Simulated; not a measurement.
# A plane-wave run on SrTl

Input file of the program:

```yaml
crystal:
  lattice:
    - [4.064769, 0.0, 0.0]
    - [0.0, 4.064769, 0.0]
    - [0.0, 0.0, 4.064769]
  atoms:
    - { symbol: Sr, position: [0.0, 0.0, 0.0] }
    - { symbol: Tl, position: [0.5, 0.5, 0.5] }
  symmetry: { tolerance: 0.0003 }
kpoints:
  mp_grid: { grid: [3, 3, 3], shift: [0, 0, 0] }
magnetization:
  spin_polarized: false
scf:
  occupations: { method: gaussian, width: 0.0785 }
hamiltonian:
  pseudopotentials: { kind: paw }
  xc: hse06
basis:
  ecutwfc: 420
  fft_grid_basis: typed
output:
  forces: true
  stress: true
  eigenvalues: true
  bader: true
  populations: true
  elf: true
  write_potential: true
  volumetric_format: npy
  dos:
    e_range: [-12, 8]
    de: 0.05
    projected: { site_lists: { Sr: [Sr], Tl: [Tl] } }
```

Command:

```sh
dft run input.yaml --threads 2 --pin off --max-ram 5120MiB --backend cpu --events-out ev --progress --plain --runs-dir out
```

Excerpt of what it printed:

```
Warning: output.stress: scf.convergence.dr2_threshold = 1e-7 eV (the SCF's general default) is looser than the 2e-10 eV advised for a printed stress (1e-10 eV for each atom of the cell: 2).
Warning: output.stress: scf.exx.energy_threshold = 1e-6 eV is looser than the 2e-8 eV advised for a stress under a hybrid functional (1e-8 eV for each atom of the cell: 2). Every SCF of the exchange loop can meet its threshold on dr2 while the loop round them stops early: no threshold on dr2 bounds what that leaves in the stress. Set scf.exx.energy_threshold to 2e-8 eV or tighter.
Pseudopotentials: kind: paw
Pseudopotential: Sr, paw, valence charge 10, recommended cutoff 420 eV (normal), Sr.paw
Pseudopotential: Tl, paw, valence charge 13, recommended cutoff 420 eV (normal), Tl.paw
Functional definition: HSE06
  exchange = pbe_x - a*pbe_x_sr(omega) + a*exact_x_sr(omega)
  correlation = pbe_c
Crystal: 2 atoms, lattice volume = 67.160 Å³
Basis set: ecut = 420 eV, 1357 PW (Γ), exchange–correlation on 60×60×60 points (8 copies of the dense FFT grid, shifted against one another)
Bands: 16, of which v1, the nominal top of the filled ones, is band 12 counted from 1 (11 counted from 0)
Symmetry: 48 space group operations
Space group: Pm-3m (ITA 221), of the structure as read, at distance tolerance 1.2e-3 Å
k-points: 4 of 27
Initial density: superposition of atomic densities (neutral atoms: chi_scale 0, normalization atom), corrected by the library's trained network
Free energy (F): -14995.1279 eV
Frozen-core exchange: fock
Harris-Foulkes:  -14995.1279 eV  (|F-HF|=5.45e-9)
Internal energy: -14995.1083 eV  (E = F + TS)
E sigma→0 (E₀):  -14995.1181 eV
Entropy (-TS):   -0.0196 eV (-9.789 meV/atom)
Fermi energy:    8.1107 eV
--- Per-component energies (eV) ---
  E_band       = -142.0648
  E_kinetic    = 579.9339
  E_local      = -1619.4352  (includes V_loc(G=0)·N_el)
  E_nonlocal   = 517.0887
  E_hartree    = 518.5887
  E_xc         = -321.2953
  E_vxc        = -241.8184  (∫ρ·V_xc dr)
  E_exx        = -50.7376  (= α·E_x^exact, valence–valence)
  E_paw        = -12898.1713  (= ΣΔE_a)
  E_vpaw       = -313.5341  (= ΣTr[D̂ρ^β])
  E_aug_tail   = 0.0000  (compensation charges beyond the density's cutoff)
  E_ewald      = -1721.2121
  E_core_change = 0.1319  (= ΣΔE_core)
  E_smearing   = -0.0196  (= −TS)
--- Stress (GPa, compression-positive) ---
       -0.2142       0.0000       0.0000
        0.0000      -0.2142       0.0000
        0.0000       0.0000      -0.2142
  P = ⅓ Tr σ = -0.2142 GPa (-2.142 kbar)
--- Löwdin populations: 2 sites ---
  site symbol       q [e]
     0     Sr      8.3526
     1     Tl     14.4058
  spilling = 0.0105 (of n_electrons = 23.0000)
--- Bader charges: 2 sites ---
  site symbol  charge [e]  shift [e]
     0     Sr      1.2209     0.0000
     1     Tl     -1.2209     0.0000
```

Absolute energies hang on the potentials; compare differences alone.

Origin: a database entry at a rescaled volume. Caveats: the exchange threshold is loose for a stress; the SCF threshold is loose for a stress; hybrid functional on a coarse k mesh.

Run time, from the program's own first density: 7.3 s on 2 threads of Intel(R) Xeon(R) 6975P-C (Granite Rapids) (shared host), peak memory 0.58 GiB.
